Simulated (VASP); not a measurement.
Wanted: the native input for a VASP 6.6.1 run.

| Item | Value |
| --- | --- |
| Task | single point |
| Functional | r2SCAN |
| Potentials or basis | VASP PAW PBE potentials, release 64 (Ta_pv, N) |
| Cutoff | 520 eV |
| k mesh | 7 × 7 × 4 |
| Occupations | gaussian, width 0.05 eV |
| Spin | collinear spin, antiferromagnetic start |
| Starting moments | [0.5, -0.5, 0.0, 0.0] μB |
| Hubbard terms | Ta d U = 8 eV |
| Further INCAR settings | ALGO = Normal; EDIFF = 1e-06 |

The structure of TaN lies in POSCAR:

```
TaN
1.0
    3.0480018400      0.0000000000      0.0000000000
   -1.5240009200      2.6396470300      0.0000000000
    0.0000000000      0.0000000000      4.9179997800
Ta N
2 2
Direct
    0.0000000000      0.0000000000      0.0000000000
    0.0000000000      0.0000000000      0.5000000000
    0.3333333333      0.6666666667      0.2500000000
    0.6666666667      0.3333333333      0.7500000000
```

One way to write it, as run:

INCAR

```
SYSTEM = TaN
PREC     = Accurate       ! precision mode
ENCUT    = 520            ! plane-wave cutoff, eV
EDIFF    = 1E-6           ! SCF threshold, eV
ISMEAR   = 0              ! smearing method
SIGMA    = 0.05           ! smearing width, eV
LREAL    = .FALSE.        ! projectors in reciprocal space
LASPH    = .TRUE.         ! aspherical terms in the spheres
NELM     = 60             ! most SCF steps
ALGO     = Normal         ! electronic algorithm
ISIF     = 2              ! what is computed and relaxed
LWAVE    = .FALSE.        ! write WAVECAR
LCHARG   = .FALSE.        ! write CHGCAR
ISPIN    = 2              ! spin polarisation
MAGMOM   = 0.5 -0.5 0 0   ! initial moments
LORBIT   = 11             ! projections on sites
LMAXMIX  = 4              ! l up to which the mixer works
LDAU     = .TRUE.         ! DFT+U
LDAUTYPE = 2            
LDAUL    = 2 -1           ! shell
LDAUU    = 8 0            ! U, eV
LDAUJ    = 0 0          
LDAUPRINT= 1            
METAGGA  = R2SCAN         ! meta-GGA
LMIXTAU  = .TRUE.
```

KPOINTS

```
Automatic mesh
0
G
  7 7 4
  0 0 0
```

Potentials or basis: VASP PAW PBE potentials, release 64 (Ta_pv, N).

The run is started by

```sh
$ cat potpaw_PBE.64/Ta_pv/POTCAR potpaw_PBE.64/N/POTCAR > POTCAR
$ mpirun -np 1 vasp_std > vasp.out
```

It gave:

```yaml
Pressure: 89.8 GPa
Band_gap_on_the_k_mesh: none (metal or under the smearing width)
Net_moment: 0.00 μB per cell
Site_moments: Ta +0.15, -0.15; N +0.00 μB
Valence_electrons_inside_the_program's_atomic_spheres: Ta 9.18; N 3.92
```

Caveat: the pressure on the cell as given is tens of GPa; the PAW data sets were made with another functional, which shifts forces and pressure a little.

It took 7.9 min on 1 thread of AMD EPYC 7R43 64-Core Processor (Zen 3), on a shared host, peak memory 0.16 GiB.
